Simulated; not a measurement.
**CdTe (F-43m), a vibration from a frozen displacement**

The calculation used an electronic-structure code, DFT PBE, scalar-relativistic, plane waves, PAW. The runs took a 420 eV cutoff, a Γ-centred 8×8×8 mesh and Gaussian smearing (0.05 eV). Spin–orbit coupling is left out, which matters for the heavy elements here. No spin polarisation. Energies are free energies at this smearing, counted from the undisturbed cell; pressure is positive in compression.

Reference structure (as given, not relaxed at this level; it stands at 4.2 GPa):

```xyz
2
Lattice="0.0000 3.2050 3.2050 3.2050 0.0000 3.2050 3.2050 3.2050 0.0000" Properties=species:S:1:pos:R:3 pbc="T T T"
Cd    0.0000    0.0000    0.0000
Te    4.8075    4.8075    4.8075
```

Every Cd atom is moved by x along the Cartesian unit vector (0.707, 0.707, 0.000); the cell and all other atoms stay fixed. The cell's volume is 65.84 Å³; the moved atoms weigh 112.414 u together and the others 127.600 u. Some rows repeat others by symmetry and weren't run.

| x (Å) | ΔE (meV/cell) | total force on the moved atoms along the move (eV/Å) | pressure (GPa) |
| --- | --- | --- | --- |
| -0.5000 | 750.36 | 3.3835 | 8.9662 |
| -0.4375 | 557.28 | 2.8057 | 7.7880 |
| -0.3750 | 398.39 | 2.2885 | 6.8010 |
| -0.3125 | 270.13 | 1.8241 | 5.9911 |
| -0.2500 | 169.44 | 1.4046 | 5.3460 |
| -0.1875 | 93.80 | 1.0213 | 4.8552 |
| -0.1250 | 41.21 | 0.6655 | 4.5107 |
| -0.0625 | 10.23 | 0.3281 | 4.3063 |
| 0.0000 | 0.00 | 0.0000 | 4.2387 |
| 0.0625 | 10.23 | -0.3281 | 4.3063 |
| 0.1250 | 41.21 | -0.6655 | 4.5107 |
| 0.1875 | 93.80 | -1.0213 | 4.8552 |
| 0.2500 | 169.44 | -1.4046 | 5.3460 |
| 0.3125 | 270.13 | -1.8241 | 5.9911 |
| 0.3750 | 398.39 | -2.2885 | 6.8010 |
| 0.4375 | 557.28 | -2.8057 | 7.7880 |
| 0.5000 | 750.36 | -3.3835 | 8.9662 |

**Question.** What frequency belongs to this motion?

**Answer.** The force constant is k = −dF/dx = 5.250 eV/Å², from the parabola through x = -0.0625, 0 and 0.0625. In every cell the moved atoms swing against the rest, so the mass is μ = m₁m₂/(m₁ + m₂) = 59.763 u, and ν̃ = 521.5 cm⁻¹ × √(|k|/μ) = 155 cm⁻¹, at this cell's pressure of 4.2 GPa. To first order in x, and within 1 %, the force on every atom lies along the move and, within each of the two groups, in proportion to the atom's mass, so this is itself a mode at the zone centre of this cell, taken without macroscopic field (the transverse frequency in a polar insulator).

**Question.** How far does the harmonic law reach?

**Answer.** At x = -0.500 Å, kx²/2 = 656.20 meV against the computed 750.36 meV (+14.4 %): the well stiffens in this direction at large amplitude.

**Question.** The pressure changes with x². What does that say about the frequency under compression?

**Answer.** With E = k(V)x²/2, k ∝ V^(−2γ) and x scaling with the cell as V^(1/3), P − P0 = −∂E/∂V = (2γ − 2/3) ΔE/V. At x = 0.1250 Å, V(P − P0) = 65.84 × 0.27202 / 160.2 eV = 111.79 meV and ΔE = 41.21 meV, so γ = 1/3 + V(P − P0)/(2ΔE) = 1.69. This is the Grüneisen parameter of the motion under uniform scaling of the cell: shrinking the cell evenly by 1 % in volume raises the frequency by about 1.69 %.

Cost: 8 of the runs behind this (PBE single point; inputs of 2 atoms) took 1.6 to 8.3 s of wall time each (median 8.1 s), on 1 to 2 threads of Arm Neoverse V2 or Intel Xeon 6975P-C (Granite Rapids). Launch command of the longest: `dft run input.yaml --threads 1 --pin off --max-ram 2560MiB --backend cpu --events-out ev --progress --plain --runs-dir out`. The hosts were shared, so the times are rough. The program was a development build.
